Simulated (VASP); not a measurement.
# LuH2 (Fm-3m) in VASP: a series of runs

One crystal, LuH2, is run at these levels: PBE; tasks: single point.

Everything below comes from runs of VASP 6.6.1. Logs are shortened: lines on timing, memory, paths and dates and some standing lists are left out, and cuts for length are marked.

## Step 1: The structure

The structure is cubic, space group Fm-3m (No. 225). Conventional cell: a = 5.033 Å, b = 5.033 Å, c = 5.033 Å, α = 90.00°, β = 90.00°, γ = 90.00°. Lu (site symmetry m-3m) is surrounded by 8 H at 2.18 Å. Around H (site symmetry -43m) lie 4 Lu at 2.18 Å.

## Step 2: Single point, PBE (volume scaled by 0.96)

The input, INCAR:

```
SYSTEM = LuH2
PREC = Accurate ; ENCUT = 520
EDIFF = 1E-6 ; ISMEAR = -1
SIGMA = 0.05 ; LREAL = .False.
LASPH = .True. ; NELM = 100
ALGO = Fast ; ISIF = 2
LWAVE = .False. ; LCHARG = .False.
GGA = PE ; NBANDS = 20
```

The input, KPOINTS:

```
regular mesh
0
Gamma
  9 9 9
  0 0 0
```

The input, POSCAR:

```
LuH2
1.0
    0.0000000000      2.4824890740      2.4824890740
    2.4824890740      0.0000000000      2.4824890740
    2.4824890740      2.4824890740      0.0000000000
Lu H
1 2
Direct
    0.0000000000      0.0000000000      0.0000000000
    0.7500000000      0.7500000000      0.7500000000
    0.2500000000      0.2500000000      0.2500000000
```

Potentials or basis: VASP PAW PBE potentials, release 64 (Lu, H).

Started as:

```sh
> cat potpaw_PBE.64/Lu/POTCAR potpaw_PBE.64/H/POTCAR > POTCAR
> mpirun -np 1 vasp_std > vasp.out
```

OUTCAR:

```text
SYSTEM = LuH2
   PREC = Accurate
   ENCUT = 520
   EDIFF = 1E-6
   ISMEAR = -1
   LREAL = .False.
   LASPH = .True.
   NELM = 100
   ISIF = 2
   GGA = PE

 ion  position               nearest neighbor table
   1  0.000  0.000  0.000-   2 2.15   2 2.15   2 2.15   2 2.15   3 2.15   3 2.15   3 2.15   3 2.15

   2  0.750  0.750  0.750-   1 2.15   1 2.15   1 2.15   1 2.15
   3  0.250  0.250  0.250-   1 2.15   1 2.15   1 2.15   1 2.15

  LATTYP: Found a face centered cubic cell.
 ALAT       =     4.9649781480

  Lattice vectors:

 A1 = (   0.0000000000,   2.4824890740,   2.4824890740)
 A2 = (   2.4824890740,   0.0000000000,   2.4824890740)
 A3 = (   2.4824890740,   2.4824890740,   0.0000000000)

Analysis of symmetry for initial positions (statically):
=====================================================================
 Subroutine PRICEL returns:
 Original cell was already a primitive cell.

 Routine SETGRP: Setting up the symmetry group for a
 face centered cubic supercell.

 Subroutine GETGRP returns: Found 48 space group operations
 (whereof 48 operations were pure point group operations)
 out of a pool of 48 trial point group operations.

The static configuration has the point symmetry O_h .

Analysis of symmetry for dynamics (positions and initial velocities):
=====================================================================
 Subroutine PRICEL returns:
 Original cell was already a primitive cell.

 Routine SETGRP: Setting up the symmetry group for a
 face centered cubic supercell.

 Subroutine GETGRP returns: Found 48 space group operations
 (whereof 48 operations were pure point group operations)
 out of a pool of 48 trial point group operations.

The dynamic configuration has the point symmetry O_h .

 Subroutine INISYM returns: Found 48 space group operations
 (whereof 48 operations are pure point group operations),
 and found     1 'primitive' translations

----------------------------------------------------------------------------------------

                                     Primitive cell

  volume of cell :      30.5979

  direct lattice vectors                    reciprocal lattice vectors
     0.000000000  2.482489074  2.482489074    -0.201410756  0.201410756  0.201410756
     2.482489074  0.000000000  2.482489074     0.201410756 -0.201410756  0.201410756
     2.482489074  2.482489074  0.000000000     0.201410756  0.201410756 -0.201410756

  length of vectors
     3.510769717  3.510769717  3.510769717     0.348853662  0.348853662  0.348853662

  position of ions in fractional coordinates (direct lattice)
     0.000000000  0.000000000  0.000000000
     0.750000000  0.750000000  0.750000000
     0.250000000  0.250000000  0.250000000

  ion indices of the primitive-cell ions
   primitive index   ion index
                 1           1
                 2           2
                 3           3

----------------------------------------------------------------------------------------

 KPOINTS: regular mesh

Automatic generation of k-mesh.
 Grid dimensions read from file:
 generate k-points for:    9    9    9

 Generating k-lattice:

  Cartesian coordinates                     Fractional coordinates (reciprocal lattice)
    -0.022378973  0.022378973  0.022378973     0.111111111  0.000000000  0.000000000
     0.022378973 -0.022378973  0.022378973     0.000000000  0.111111111  0.000000000
     0.022378973  0.022378973 -0.022378973     0.000000000  0.000000000  0.111111111

  Length of vectors
     0.038761518  0.038761518  0.038761518

  Shift w.r.t. Gamma in fractional coordinates (k-lattice)
     0.000000000  0.000000000  0.000000000

 Subroutine IBZKPT returns following result:
 ===========================================

 Found     35 irreducible k-points:

 Following reciprocal coordinates:
            Coordinates               Weight
  0.000000  0.000000  0.000000      1.000000
  0.111111  0.000000  0.000000      8.000000
  0.222222  0.000000  0.000000      8.000000
  0.333333  0.000000  0.000000      8.000000
  0.444444  0.000000  0.000000      8.000000
  0.111111  0.111111  0.000000      6.000000
[... 16 lines left out ...]
 -0.333333  0.333333  0.000000     12.000000
  0.444444  0.444444  0.000000      6.000000
 [... further k-points ...]
   k-points           NKPTS =     35   k-points in BZ     NKDIM =     35   number of bands    NBANDS=     20
   number of dos      NEDOS =    301   number of ions     NIONS =      3
   total plane-waves  NPLWV =  21952
   dimension x,y,z NGX =    28 NGY =   28 NGZ =   28
   dimension x,y,z NGXF=    56 NGYF=   56 NGZF=   56
   ions per type =               1   2
   NGX,Y,Z   is equivalent  to a cutoff of  13.26, 13.26, 13.26 a.u.
   NGXF,Y,Z  is equivalent  to a cutoff of  26.52, 26.52, 26.52 a.u.
 SYSTEM =  LuH2
   PREC   = accura    normal or accurate (medium, high low for compatibility)
   ISTART =      0    job   : 0-new  1-cont  2-samecut
   ICHARG =      2    charge: 1-file 2-atom 10-const
   ISPIN  =      1    spin polarized calculation?
   LNONCOLLINEAR =      F non collinear calculations
   LSORBIT =      F    spin-orbit coupling
   LASPH  =      T    aspherical Exc in radial PAW
   ENCUT  =  520.0 eV  38.22 Ry    6.18 a.u.   6.53  6.53  6.53*2*pi/ulx,y,z
   NELM   =    100;   NELMIN=  2; NELMDL= -5     # of ELM steps
   EDIFF  = 0.1E-05   stopping-criterion for ELM
   LREAL  =      F    real-space projection
   EDIFFG = 0.1E-04   stopping-criterion for IOM
   NSW    =      0    number of steps for IOM
   IBRION =     -1    ionic relax: 0-MD 1-quasi-New 2-CG
   NFREE  =      0    steps in history (QN), initial steepest desc. (CG)
   ISIF   =      2    stress and relaxation
   ISYM   =      2    0-nonsym 1-usesym 2-fastsym
   POTIM  = 0.5000    time-step for ionic-motion
   TEBEG  =    0.0;   TEEND  =   0.0 temperature during run
   PSTRESS=    0.0 pullay stress
   NELECT =      27.0000    total number of electrons
   NUPDOWN=      -1.0000    fix difference up-down
   EMIN   =  10.00;   EMAX   =-10.00  energy-range for DOS
   EFERMI =   0.00;   METHOD = LEGACY
   ISMEAR =    -1;   SIGMA  =   0.05  broadening in eV -4-tet -1-fermi 0-gaus
   EFERMI_NEDOS =   21; number of points for ismear=-14 and -15
   IALGO  =     68    algorithm
   IMIX   =      4    mixing-type and parameters
     AMIX     =   0.40;   BMIX     =  1.00
     AMIX_MAG =   1.60;   BMIX_MAG =  1.00
  volume/ion in A,a.u.               =      10.20        68.83
  Fermi-wavevector in a.u.,A,eV,Ry     =   1.570238  2.967319 33.547158  2.465647
  Thomas-Fermi vector in A             =   2.672001
   LORBIT       =      0    0 simple, 1 ext, 2 COOP (PROOUT), +10 PAW based schemes
   GGA     = PE    functional components
   LHFCALC =     F    Hartree Fock is set to
   AEXX    =    0.0000 exact exchange contribution
   IVDW    =     0    specifies the selected vdW correction
   LEPSILON=     F    determine dielectric tensor
   LRPA    =     F    only Hartree local field effects (RPA)
 non-spin polarized calculation
 RMM-DIIS sequential band-by-band and
  energy-cutoff  :      520.00
  volume of cell :       30.60
 maximum number of plane-waves:       869
 NGX is ok and might be reduce to    28
   NGX = 13   NGY = 13   NGZ = 13

 number of electron      26.9999997 magnetization

 Free energy of the ion-electron system (eV)
  ---------------------------------------------------
  ext. energy  EPLUGINS =         0.00000000
  ---------------------------------------------------
  free energy    TOTEN  =       -13.23940627 eV

  energy without entropy =      -13.23288039  energy(sigma->0) =      -13.23614333

 E-fermi :   2.8206     XC(G=0): -11.2371

 val. band max:        2.8203072078   @ k =  -0.3333   0.2222   0.0000
 cond. band min:       2.9057103380   @ k =  -0.4444   0.2222   0.1111
 fundamental gap:      0.0854031302
 Fermi energy:         2.8206281123

 k-point     1 :       0.0000    0.0000    0.0000
  band No.  band energies     occupation
      1     -53.2254      2.00000
      2     -23.7261      2.00000
      3     -23.7261      2.00000
      4     -23.7261      2.00000
      5      -6.6363      2.00000
      6      -2.3562      2.00000
[... 12 lines left out ...]
     19      13.0168      0.00000
     20      15.4916      0.00000

 k-point     2 :       0.1111    0.0000    0.0000
  band No.  band energies     occupation
      1     -53.2223      2.00000
      2     -23.7887      2.00000
      3     -23.7336      2.00000
      4     -23.7336      2.00000
      5      -6.3391      2.00000
      6      -2.3615      2.00000
[... 12 lines left out ...]
     19      11.9375      0.00000
     20      16.1979      0.00000

 k-point     3 :       0.2222    0.0000    0.0000
  band No.  band energies     occupation
      1     -53.2145      2.00000
      2     -23.9429      2.00000
      3     -23.7526      2.00000
      4     -23.7526      2.00000
      5      -5.5502      2.00000
      6      -2.3746      2.00000
[... 12 lines left out ...]
     19      11.0604      0.00000
     20      14.7598      0.00000

 k-point     4 :       0.3333    0.0000    0.0000
  band No.  band energies     occupation
      1     -53.2057      2.00000
      2     -24.1117      2.00000
      3     -23.7740      2.00000
      4     -23.7740      2.00000
      5      -4.6020      2.00000
      6      -2.3775      2.00000
[... 12 lines left out ...]
     19      11.8049      0.00000
     20      12.3442      0.00000

 k-point     5 :       0.4444    0.0000    0.0000
  band No.  band energies     occupation
      1     -53.1998      2.00000
      2     -24.2183      2.00000
      3     -23.7880      2.00000
      4     -23.7880      2.00000
      5      -4.0173      2.00000
      6      -2.3487      2.00000
[... 12 lines left out ...]
     19       9.9419      0.00000
     20      14.2063      0.00000

 k-point     6 :       0.1111    0.1111    0.0000
  band No.  band energies     occupation
      1     -53.2213      2.00000
      2     -23.7895      2.00000
      3     -23.7460      2.00000
      4     -23.7460      2.00000
      5      -6.2366      2.00000
      6      -2.3638      2.00000
[... 12 lines left out ...]
     19      12.1297      0.00000
     20      15.8072      0.00000

 k-point     7 :       0.2222    0.1111    0.0000
  band No.  band energies     occupation
      1     -53.2151      2.00000
      2     -23.9037      2.00000
      3     -23.7687      2.00000
      4     -23.7626      2.00000
      5      -5.5967      2.00000
      6      -2.3768      2.00000
[... 12 lines left out ...]
     19      11.5751      0.00000
     20      15.2997      0.00000
[... 277 lines left out ...]
 k-point    20 :       0.3333    0.3333    0.0000
  band No.  band energies     occupation
      1     -53.1991      2.00000
      2     -24.1072      2.00000
      3     -23.8527      2.00000
      4     -23.8527      2.00000
      5      -3.5633      2.00000
      6      -2.4766      2.00000
[... 12 lines left out ...]
     19      12.1253      0.00000
     20      13.2331      0.00000

 k-point    21 :       0.4444    0.3333    0.0000
  band No.  band energies     occupation
      1     -53.1942      2.00000
      2     -24.1610      2.00000
      3     -23.8958      2.00000
      4     -23.8687      2.00000
      5      -2.8077      2.00000
      6      -2.5163      2.00000
[... 12 lines left out ...]
     19      12.1678      0.00000
     20      12.7781      0.00000

 k-point    22 :      -0.4444    0.3333    0.0000
  band No.  band energies     occupation
      1     -53.1916      2.00000
      2     -24.1513      2.00000
      3     -23.9742      2.00000
      4     -23.8627      2.00000
      5      -2.6378      2.00000
      6      -2.3673      2.00000
[... 12 lines left out ...]
     19      12.3798      0.00000
     20      12.7507      0.00000

 k-point    23 :      -0.3333    0.3333    0.0000
  band No.  band energies     occupation
      1     -53.1925      2.00000
      2     -24.0712      2.00000
      3     -24.0618      2.00000
      4     -23.8374      2.00000
      5      -2.7655      2.00000
      6      -2.3600      2.00000
[... 12 lines left out ...]
     19      11.4880      0.00000
     20      13.5084      0.00000

 k-point    24 :       0.4444    0.4444    0.0000
  band No.  band energies     occupation
      1     -53.1914      2.00000
      2     -24.2085      2.00000
      3     -23.8893      2.00000
      4     -23.8893      2.00000
      5      -2.6233      2.00000
      6      -2.3921      2.00000
[... 12 lines left out ...]
     19      10.6253      0.00000
     20      10.7304      0.00000

 [... further k-points ...]

------------------------ aborting loop because EDIFF is reached ----------------------------------------

  FORCE on cell =-STRESS in cart. coord.  units (eV):
  Direction    XX          YY          ZZ          XY          YZ          ZX
  --------------------------------------------------------------------------------------
  -------------------------------------------------------------------------------------
  Total        0.6794352      0.6794352      0.6794352     -0.0000000      0.0000000     -0.0000000
  in kB       35.5767773     35.5767773     35.5767773     -0.0000000      0.0000000     -0.0000000
  external PRESSURE =      35.5767773 kB  Pullay stress =       0.0000000 kB

 VOLUME and BASIS-vectors are now :
 -----------------------------------------------------------------------------
  energy-cutoff  :      520.00
  volume of cell :       30.60
      direct lattice vectors                 reciprocal lattice vectors
     0.000000000  2.482489074  2.482489074    -0.201410756  0.201410756  0.201410756
     2.482489074  0.000000000  2.482489074     0.201410756 -0.201410756  0.201410756
     2.482489074  2.482489074  0.000000000     0.201410756  0.201410756 -0.201410756

 POSITION                                       TOTAL-FORCE (eV/Angst)
 -----------------------------------------------------------------------------------
      0.00000      0.00000      0.00000         0.000000      0.000000      0.000000
      3.72373      3.72373      3.72373        -0.000000     -0.000000     -0.000000
      1.24124      1.24124      1.24124         0.000000      0.000000      0.000000
 -----------------------------------------------------------------------------------
    total drift:                               -0.000000     -0.000000     -0.000000

  FREE ENERGIE OF THE ION-ELECTRON SYSTEM (eV)
  ---------------------------------------------------
  free  energy   TOTEN  =       -13.2394062685 eV

  energy  without entropy=      -13.2328803893  energy(sigma->0) =      -13.23614333
```

Wall time 32 s (1 thread of Intel Xeon Platinum 8488C (Sapphire Rapids), shared host); peak memory 0.18 GiB.

Results:

```yaml
Free_energy: -13.2394 eV
Pressure: 3.6 GPa
Band_gap_on_the_k_mesh: none (metal or under the smearing width)
```

Spin-orbit coupling is left out, which matters for the levels of Lu.

## Step 3: Single point, PBE

The input, INCAR:

```
PREC = Accurate
ENCUT = 520
EDIFF = 1E-7
ISMEAR = -1
SIGMA = 0.05
LREAL = F
LASPH = T
NELM = 100
ALGO = Normal
ISIF = 2
LWAVE = F
LCHARG = T
GGA = PE
LELF = T
LVHAR = T
NBANDS = 20
```

The input, KPOINTS:

```
regular mesh
0
Gamma
  9 9 9
```

The input, POSCAR:

```
LuH2
1.0
    0.0000000000      2.5165000000      2.5165000000
    2.5165000000      0.0000000000      2.5165000000
    2.5165000000      2.5165000000      0.0000000000
Lu H
1 2
Direct
    0.0000000000      0.0000000000      0.0000000000
    0.7500000000      0.7500000000      0.7500000000
    0.2500000000      0.2500000000      0.2500000000
```

Potentials or basis: VASP PAW PBE potentials, release 64 (Lu, H).

Started as:

```sh
> cat potpaw_PBE.64/Lu/POTCAR potpaw_PBE.64/H/POTCAR > POTCAR
> mpirun -np 1 vasp_std > vasp.out
```

Wall time 21 s (1 thread of Intel Xeon Platinum 8488C (Sapphire Rapids), shared host); peak memory 0.18 GiB.

Results (log left out):

| Property | Result |
| --- | --- |
| Free energy | -13.2529 eV |
| Pressure | -0.4 GPa |
| Band gap on the k mesh | none (metal or under the smearing width) |

Levels at points of the mesh, in eV from the Fermi level:
```tsv
k point	band 10	band 11	band 12	band 13	band 14	band 15	band 16	band 17
(0.00, 0.00, 0.00)	-4.88	-4.88	-4.88	-0.62	1.43	1.43	1.43	4.23
```

Spin-orbit coupling is left out, which matters for the levels of Lu.
